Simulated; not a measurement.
# Where the states of ZrHg3 lie

```yaml
crystal:
  lattice:
    - [4.36520, 0.00000, 0.00000]
    - [0.00000, 4.36520, 0.00000]
    - [0.00000, 0.00000, 4.36520]
  atoms:
    - { symbol: Zr, position: [0.00000, 0.00000, 0.00000] }
    - { symbol: Hg, position: [0.00000, 0.50000, 0.50000] }
    - { symbol: Hg, position: [0.50000, 0.00000, 0.50000] }
    - { symbol: Hg, position: [0.50000, 0.50000, 0.00000] }
```

The geometry is COD entry 1522700, unchecked; take it as a test cell.

No spin–orbit coupling, which matters for the heavy atoms here.

Method: DFT, PBE, all-electron LAPW, scalar-relativistic.

The runs use a Γ-centred 8×8×8 k mesh, Fermi–Dirac smearing of 0.05 eV, basis error target 0.5 meV/atom, no spin polarisation.

States per eV and cell, averaged over 0.4 eV, from -9.4 to 6.8 eV, with energies (bin centres) from the Fermi level; empty bins are left out. The partial columns, the largest 4 alone, are projections on Löwdin-orthogonalised atomic shells (those that the program's projection atoms carry: the occupied ones and, for some elements, an empty d or f shell; other empty shells have no column), summed over atoms of an element. Weights on diffuse s and p shells depend on that basis and aren't pure angular character.

| E (eV) | total | Hg 5d | Zr 4d | Hg 6s | Zr 5s |
| --- | --- | --- | --- | --- | --- |
| -9.3 | 0.17 | 0.02 | 0.00 | 0.11 | 0.04 |
| -8.9 | 0.48 | 0.09 | 0.00 | 0.30 | 0.08 |
| -8.5 | 2.29 | 1.37 | 0.04 | 0.77 | 0.10 |
| -8.1 | 12.40 | 10.81 | 0.30 | 1.07 | 0.18 |
| -7.7 | 13.44 | 12.31 | 0.26 | 0.55 | 0.25 |
| -7.3 | 12.88 | 12.15 | 0.20 | 0.36 | 0.11 |
| -6.9 | 17.52 | 16.73 | 0.22 | 0.45 | 0.05 |
| -6.5 | 11.95 | 11.31 | 0.11 | 0.45 | 0.02 |
| -6.1 | 6.55 | 5.83 | 0.14 | 0.51 | 0.04 |
| -5.7 | 1.83 | 1.32 | 0.10 | 0.35 | 0.03 |
| -5.3 | 0.61 | 0.20 | 0.06 | 0.27 | 0.05 |
| -4.9 | 0.66 | 0.17 | 0.06 | 0.31 | 0.09 |
| -4.5 | 0.83 | 0.18 | 0.09 | 0.39 | 0.13 |
| -4.1 | 1.14 | 0.22 | 0.14 | 0.53 | 0.18 |
| -3.7 | 0.94 | 0.17 | 0.12 | 0.47 | 0.12 |
| -3.3 | 1.40 | 0.27 | 0.17 | 0.80 | 0.07 |
| -2.9 | 1.69 | 0.31 | 0.30 | 0.93 | 0.04 |
| -2.5 | 1.33 | 0.19 | 0.33 | 0.67 | 0.05 |
| -2.1 | 0.94 | 0.09 | 0.29 | 0.38 | 0.07 |
| -1.7 | 1.41 | 0.10 | 0.51 | 0.37 | 0.18 |
| -1.3 | 1.44 | 0.08 | 0.63 | 0.26 | 0.18 |
| -0.9 | 2.04 | 0.09 | 1.01 | 0.17 | 0.14 |
| -0.5 | 3.27 | 0.12 | 2.14 | 0.11 | 0.09 |
| -0.1 | 3.85 | 0.16 | 2.83 | 0.05 | 0.05 |
| 0.3 | 1.57 | 0.06 | 1.21 | 0.02 | 0.03 |
| 0.7 | 1.19 | 0.05 | 0.89 | 0.03 | 0.02 |
| 1.1 | 1.47 | 0.05 | 0.92 | 0.15 | 0.06 |
| 1.5 | 2.04 | 0.05 | 1.47 | 0.10 | 0.15 |
| 1.9 | 3.54 | 0.08 | 2.51 | 0.33 | 0.20 |
| 2.3 | 3.83 | 0.10 | 1.93 | 0.51 | 0.44 |
| 2.7 | 3.36 | 0.07 | 1.70 | 0.52 | 0.27 |
| 3.1 | 2.13 | 0.04 | 0.91 | 0.46 | 0.13 |
| 3.5 | 2.48 | 0.02 | 0.75 | 0.40 | 0.04 |
| 3.9 | 2.07 | 0.02 | 0.63 | 0.36 | 0.07 |
| 4.3 | 1.86 | 0.02 | 0.45 | 0.29 | 0.10 |
| 4.7 | 2.01 | 0.01 | 0.34 | 0.29 | 0.12 |
| 5.1 | 1.85 | 0.01 | 0.23 | 0.20 | 0.13 |
| 5.5 | 0.92 | 0.01 | 0.09 | 0.05 | 0.06 |
| 5.9 | 1.37 | 0.01 | 0.10 | 0.07 | 0.07 |
| 6.3 | 1.94 | 0.01 | 0.11 | 0.08 | 0.08 |
| 6.7 | 1.47 | 0.01 | 0.05 | 0.06 | 0.11 |

Q: Which of the resolved shells contributes most within 0.3 eV of the Fermi level?

A: Zr 4d, with 74 % of all states there; Hg 5d follows with 4 %.

Q: Where is the centre of the filled Hg 5d states between -14 eV and the top of the filled states?

A: -7.04 eV from the Fermi level.

Timing: the run behind this (4 atoms in its input) took 3.3 min (wall time) on one thread of Arm Neoverse V2. Command: `dft run input.yaml --threads 1 --pin off --max-ram 3072MiB --backend cpu --events-out ev --progress --plain --runs-dir out`. The host was shared with other jobs. The program was a development build.
